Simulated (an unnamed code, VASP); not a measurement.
# Cross-check of B47N48 (negative boron vacancy in hexagonal BN) between VASP and the unnamed code, part 2 of 2

One calculation is typed for both programs; each brings its own data sets. How far apart do they land? The cell is taken from a series of runs on this material, whose earlier steps may have relaxed, scaled, displaced or heated it; both programs get it as it stands.

VASP 6.6.1 and the unnamed code.

So far: The structure; the unnamed code: single point, HSE06 with D3(BJ).

## (3) VASP: single point, HSE06 with D3(BJ)

Level of this step: HSE06 with D3(BJ), spin-polarised from a ferromagnetic start; plane waves and PAW (B, N) (VASP).

The same cell, functional, mesh and smearing now go to VASP, with its own data sets.

Lines of VASP's logs that name or quote its potential files are left out.

The run reads the wave functions of an earlier VASP run, which isn't shown here.

File INCAR:

```
SYSTEM = B47N48
PREC = Accurate
ENCUT = 520
EDIFF = 1E-06
NELM = 100
ISMEAR = -1
SIGMA = 0.01
LREAL = Auto
ALGO = Normal
LHFCALC = .TRUE.
AEXX = 0.25
GGA = PE
HFSCREEN = 0.208
IVDW = 12
VDW_S6 = 1
VDW_S8 = 2.31
VDW_A1 = 0.383
VDW_A2 = 5.685
LASPH = .TRUE.
NELECT = 382
NBANDS = 257
ISPIN = 2
MAGMOM = -0 -0 -0 -0 0 0 -0 -0 -0 -0 -0 -0 -0 -0 0 -0 0 0 -0 -0 0 -0 -0 -0 -0 -0 -0 -0 0 0 -0 -0 -0 -0 -0 -0 0 0 -0 0 0 0 0 -0 0 -0 -0 0.02 0.02 0.02 -0 -0 -0 -0 -0 -0 -0 -0 -0 0.02 0.01 0.34 -0 -0 -0 -0 -0 -0 -0 -0 -0 0.01 0.02 0.01 -0 -0 -0 -0 -0 -0 -0 -0 -0 0.34 0.34 0.02 -0 -0 -0 -0 -0 -0 -0 -0 -0
PRECFOCK = Fast
LORBIT = 11
LWAVE = .FALSE.
LCHARG = .FALSE.
ISIF = 2
NUPDOWN = 2
```

File POSCAR:

```
B47N48
1.0
    7.5192887873      4.3412634054      0.0000000000
   -7.5192887873      4.3412634054      0.0000000000
    0.0000000000      0.0000000000     13.2287145628
B N
47 48
Direct
    0.0001745248      0.3338281030      0.1277211686
    0.1668325269      0.1671761258      0.1277204767
[... 1 atom line left out ...]
    0.0002431089      0.1672139368      0.3751049168
[... 1 atom line left out ...]
    0.3353497353      0.3366383411      0.3751488112
[... 7 atom lines left out ...]
    0.1667096102      0.6669973289      0.1279532632
    0.3336533171      0.5006535193      0.1288364929
    0.0001498312      0.6671697012      0.3750956510
    0.1696671999      0.5023226847      0.3751293621
    0.3345156086      0.8320138713      0.3752568088
[... 2 atom lines left out ...]
    0.3336938157      0.5006887153      0.6214781108
[... 3 atom lines left out ...]
    0.5000007013      0.3337125135      0.1279506232
[... 1 atom line left out ...]
    0.8332920949      0.0002875253      0.1279531610
    0.5001965627      0.1671216355      0.3751443372
    0.6658753639      0.9976937452      0.3752443357
[... 1 atom line left out ...]
    0.5000343592      0.3337382499      0.6223531745
[... 5 atom lines left out ...]
    0.5000007476      0.8333448513      0.1288093275
    0.6663487837      0.6670006917      0.1288360654
[... 1 atom line left out ...]
    0.6650436078      0.5014919020      0.3751258071
    0.8307200878      0.8328446371      0.3751234375
    0.5000355192      0.8333739408      0.6214601021
    0.6663754538      0.6670308607      0.6214727902
[... 4 atom lines left out ...]
    0.0001283610      0.3339672894      0.3751122156
    0.1669939786      0.1670980675      0.3751151085
    0.3333298460      0.0003677414      0.3751620136
[... 2 atom lines left out ...]
    0.3333962214      0.3336500298      0.1271501078
[... 5 atom lines left out ...]
    0.3334327148      0.3336798499      0.6231642481
    0.0002630158      0.8340334834      0.3751119735
    0.1655905586      0.6671682453      0.3750949202
    0.3261081061      0.4930796297      0.3751732202
[... 1 atom line left out ...]
    0.1666491678      0.5003945250      0.1271514458
    0.3332574135      0.8336043120      0.1271461252
[... 4 atom lines left out ...]
    0.1666858275      0.5004282718      0.6231650558
    0.3332848812      0.8336334735      0.6231748732
    0.5001966783      0.3325633777      0.3751165911
    0.6670623528      0.1672347297      0.3751418196
    0.8348006892      0.0017724282      0.3750872352
[... 1 atom line left out ...]
    0.6667447648      0.0003474716      0.1271481399
[... 5 atom lines left out ...]
    0.6667852781      0.0003849513      0.6231729428
[... 1 atom line left out ...]
    0.5001960099      0.8412467233      0.3755523267
    0.6742666305      0.6671681157      0.3751471126
    0.8333967818      0.5003025551      0.3750848125
    0.5000004239      0.6670007853      0.1267568054
    0.6666059998      0.5002542832      0.1271493519
    0.8333530315      0.8337458167      0.1271421563
[... 3 atom lines left out ...]
    0.5000347506      0.6670291268      0.6235609865
    0.6666380610      0.5002837217      0.6231609114
    0.8333851978      0.8337792558      0.6231588694
```

File KPOINTS:

```
Automatic mesh
0
Gamma
1 1 1
0 0 0
```

PAW data sets: B and N (PBE family, release 64).

Started as:

```console
$ export OMP_NUM_THREADS=3
$ mpirun -np 1 vasp_gam
```

Numbers of over 12 decimals in the logs are rounded to 6 here.

The log of the run:

```text
[banner, memory and clock lines left out]
running    1 mpi-ranks, on    1 nodes
[...]
Offloading initialized ...    1 GPUs detected
[...]
LDA part: xc-table for (Slater+PW92), standard interpolation
 found WAVECAR, reading the header
 POSCAR, INCAR and KPOINTS ok, starting setup
[...]
reading WAVECAR
 the WAVECAR file was read successfully
 initial charge from wavefunction
 entering main loop
       N       E                     dE             d eps       ncg     rms          rms(c)
DAV:   1    -0.956078624900E+03   -0.95608E+03   -0.10037E+01  1104   0.830E+00    0.321E+00
DAV:   2    -0.956173297536E+03   -0.94673E-01   -0.31344E-01  1176   0.108E+00    0.216E+00
DAV:   3    -0.956141870827E+03    0.31427E-01   -0.37132E-02  1176   0.372E-01    0.125E+00
DAV:   4    -0.956134471267E+03    0.73996E-02   -0.11657E-02  1160   0.201E-01    0.728E-01
[...]
DAV:  16    -0.956131352028E+03    0.16885E-05   -0.51071E-07   728   0.233E-03    0.254E-03
DAV:  17    -0.956131350853E+03    0.11747E-05   -0.29213E-07   736   0.192E-03    0.203E-03
DAV:  18    -0.956131350029E+03    0.82433E-06   -0.24760E-07   712   0.161E-03
   1 F= -.96868749E+03 E0= -.96868749E+03  d E =-.623032E-11  mag=     2.0000
```

From OUTCAR (step 3):

```text
  FREE ENERGIE OF THE ION-ELECTRON SYSTEM (eV)
  ---------------------------------------------------
  free  energy   TOTEN  =      -968.6874870240 eV

  energy  without entropy=     -968.6874870240  energy(sigma->0) =     -968.68748702

 magnetization (x)
# of ion       s       p       d       tot
------------------------------------------
    1       -0.000  -0.000   0.000  -0.000
    2       -0.000  -0.000   0.000  -0.000
    3       -0.000  -0.000   0.000  -0.000
    4       -0.001  -0.001   0.000  -0.002
    5       -0.001   0.011   0.000   0.010
    6        0.001  -0.002   0.000  -0.002
    7       -0.000  -0.000   0.000  -0.000
    8       -0.000  -0.000   0.000  -0.000
    9       -0.000  -0.000   0.000  -0.000
   10       -0.000  -0.000   0.000  -0.000
   11        0.000  -0.000   0.000  -0.000
   12        0.000  -0.000   0.000  -0.000
   13       -0.000  -0.000   0.000  -0.000
[...]
--------------------------------------------------
tot          0.153   1.468   0.000   1.621
```

The k-mesh is coarse for exact exchange; levels may shift by about 0.1 eV on a finer one.

## (4) Comparison

Known differences besides the potentials themselves: exact exchange at q = 0 is treated differently, which shows on coarse meshes; VASP keeps PBE cores, the unnamed code makes them for the functional; the cutoff is 420 eV in the unnamed code and 520 eV in VASP (PREC = Accurate, projectors in real space); VASP takes a coarser grid for exact exchange (PRECFOCK = Fast); site moments are counted in spheres of each program's own size. Total energies have different zeros and are not compared.

Compared:

| quantity | unnamed code | VASP | difference |
| --- | --- | --- | --- |
| total moment, fixed by the input (μB) | 2.00 | 2.00 | 0.00 |
| moment on N62 (μB) | 0.34 | 0.47 | -0.13 |
| moment on N85 (μB) | 0.34 | 0.47 | -0.13 |
| moment on N84 (μB) | 0.34 | 0.47 | -0.13 |

Forces on 9 of the 95 atoms, those with the largest forces and the largest differences (eV/Å; atoms numbered as in POSCAR):

| atom | unnamed code x, y, z | VASP x, y, z |
| --- | --- | --- |
| B6 | 0.090, -0.096, -0.002 | 0.095, -0.086, -0.003 |
| B17 | -0.090, -0.096, -0.001 | -0.093, -0.085, -0.001 |
| B18 | -0.127, -0.030, -0.001 | -0.122, -0.040, -0.002 |
| B29 | -0.037, 0.126, -0.001 | -0.026, 0.126, -0.001 |
| B40 | 0.127, -0.031, -0.002 | 0.121, -0.040, -0.002 |
| B41 | 0.037, 0.126, -0.001 | 0.026, 0.124, -0.002 |
| N62 | 0.000, -0.109, 0.001 | 0.000, -0.094, -0.002 |
| N84 | -0.095, 0.055, -0.003 | -0.082, 0.047, -0.006 |
| N85 | 0.096, 0.055, 0.001 | 0.083, 0.047, -0.001 |

The forces differ by 2.5 meV/Å r.m.s., which is 10.3 % of the r.m.s. force of 0.024 eV/Å (both taken over all components). The cell carries a charge of -1 e against a uniform background, so its pressure also hangs on how the neutralising background is counted, and in a defect's cell a gap may be the spacing between its levels.

## (5) Outcome

```yaml
difference_in_moment_on_n85_single_point_hse06_with_d3_bj: -0.13 μB
```

What this shows: The difference in moment on N85 is -0.13 μB (single point, HSE06 with D3(BJ)). Such differences can come from data sets, numerical settings and the points named under the comparisons, not from the functional's error against experiment.

[Lines on the potential files, build, host, timing and source positions are cut from VASP's logs without a mark.]

[Logs are printed without paths, hosts, clocks, repeated set-up lines and the standing remarks that a program may print on its own settings, such as how far it seeks lower states.]

[Hosts, paths, dates, database ids (printed as entryN), source tags and the programs' standing remarks are cut or masked in the printed files.]

[VASP runs that did not converge can be left out without a line of their own.]
